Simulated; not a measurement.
**Defect calculation, host CaS**

These are results of DFT PBE, scalar-relativistic, plane waves, PAW, not measurements. Run with 420 eV cutoff, 2×2×2 k-mesh, shifted by half a step, Gaussian smearing of 0.01 eV, collinear spin in charge +1, -1 alone.

Host crystal, relaxed:

```
Ca S
1.0
     0.00000    2.85590    2.85590
     2.85590    0.00000    2.85590
     2.85590    2.85590    0.00000
Ca S
1 1
Direct
  0.00000 0.00000 0.00000
  0.50000 0.50000 0.50000
```

Supercell of 32 atoms, rows in host cell vectors: 1 1 1; 1 1 -3; -3 1 1. Atoms relax at the host's cell, keeping the symmetry that the supercell leaves at the site. The cell is small, so energies carry finite-size errors of tenths of an eV. The host's Kohn–Sham gap is 2.38 eV. Atoms are taken from and returned to the elements' standard states. Charged cells are corrected for image charges with the computed static dielectric tensor (mean 12.2) and aligned with the host's potential at far atoms (alignment terms reach 0.31 eV). No band-filling term is added, and the Fermi level counts from the host's valence band top.

The defect is a foreign atom on a Ca site at (0.000, 0.000, 0.000) of the host cell.

| charge | E_f at the valence band top (eV) | over the neutral state (eV) | moment (μB) | largest move (Å) | atoms near the site |
| --- | --- | --- | --- | --- | --- |
| +1 | 1.98 | 0.20 | 1.00 | 0.09 | 6 S at 2.76 Å |
| 0 | 1.78 | 0.00 | 0.00 | 0.09 | 6 S at 2.76 Å |
| -1 | 4.61 | 2.83 | 0.50 | 0.09 | 6 S at 2.76 Å |

Among the charges computed the stable one is 0 at the valence band top and stays so across the gap. In charge +1, -1 the extra carrier would gain by moving to a band edge of the host, so it isn't bound in the gap. In charge +1, -1 the cell has partly filled bands: a level of the defect may be part filled, the carrier may sit in the host's bands, or levels may cross between the k points, so transitions that involve it are doubtful. Fractional moments come from partly filled bands of the small cell.

Question: Which element is it? Judge by the nearest distance in charge 0 and covalent radii.
A. P
B. Co
C. Se
D. Ni
E. Mg

Answer: E. The nearest neighbour is S at 2.76 Å, and the summed covalent radii with S are 2.31 Å for Co, 2.46 Å for Mg, 2.29 Å for Ni, 2.12 Å for P, 2.25 Å for Se, so Mg fits best. Bonds can miss such sums by a tenth of an ångström or more.

Time and hardware: 7 of the runs behind this took 1.7 to 46 s of wall time each (median 23 s), on 1 to 10 threads of AMD EPYC 9R45 (Zen 5) or Intel Xeon Platinum 8259CL (Skylake/Cascade Lake), where recorded. For example: PBE single point, 1.7 s on 4 threads; PBE relaxation (3 runs), 23 to 46 s each on 4 threads. Launch command of the longest: `dft run input.yaml --threads 4 --pin off --max-ram 6144MiB --backend cpu --events-out ev --progress --plain --runs-dir out`. Each time covers all that its run computed. Some machines were shared with other jobs. The program was a development build.
